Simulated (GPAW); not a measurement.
Crystal: TiNi.

```xyz
2
Lattice="2.9881 0.0000 0.0000 0.0000 2.9881 0.0000 0.0000 0.0000 2.9881" Properties=species:S:1:pos:R:3 pbc="T T T"
Ni    0.0000    0.0000    0.0000
Ti    1.4940    1.4940    1.4940
```

The cell comes from a database or a generator and needn't be the stable form of this composition.

Base run:

| Quantity | Value |
| --- | --- |
| Program | GPAW 26.7.0 |
| Functional | PBE |
| Potentials or basis | GPAW PAW data sets (gpaw-data 1.2.1), newer versions |
| Cutoff | 600 eV |
| Basis | pw |
| k mesh | 9 × 9 × 9 |
| Occupations | fermi-dirac, width 0.05 eV |
| Spin | collinear spin, ferromagnetic start |
| Starting moments | [1.0, 1.0] μB |

Its results: band gap on the k mesh none (metal or under the smearing width); pressure 3.5 GPa; net moment 0.00 μB per cell.

Question: The run is repeated on the same cell with these changes: potentials or basis from GPAW PAW data sets (gpaw-data 1.2.1), newer versions to GPAW PAW data sets (gpaw-data 1.2.1); valence electrons from 30 to 28. What comes out?

Answer: Band gap on the k mesh none (metal or under the smearing width); pressure 4.0 GPa; net moment 0.00 μB per cell.

Caveats: the stock nickel data set gives pressures a few GPa off other programs (some runs).

Time and hardware: of two timed runs behind this (PBE single point; inputs of 2 atoms), the shorter took 64 s of wall time and the longer 77 s, on one thread of Arm Neoverse V1. The hosts were shared with other jobs.
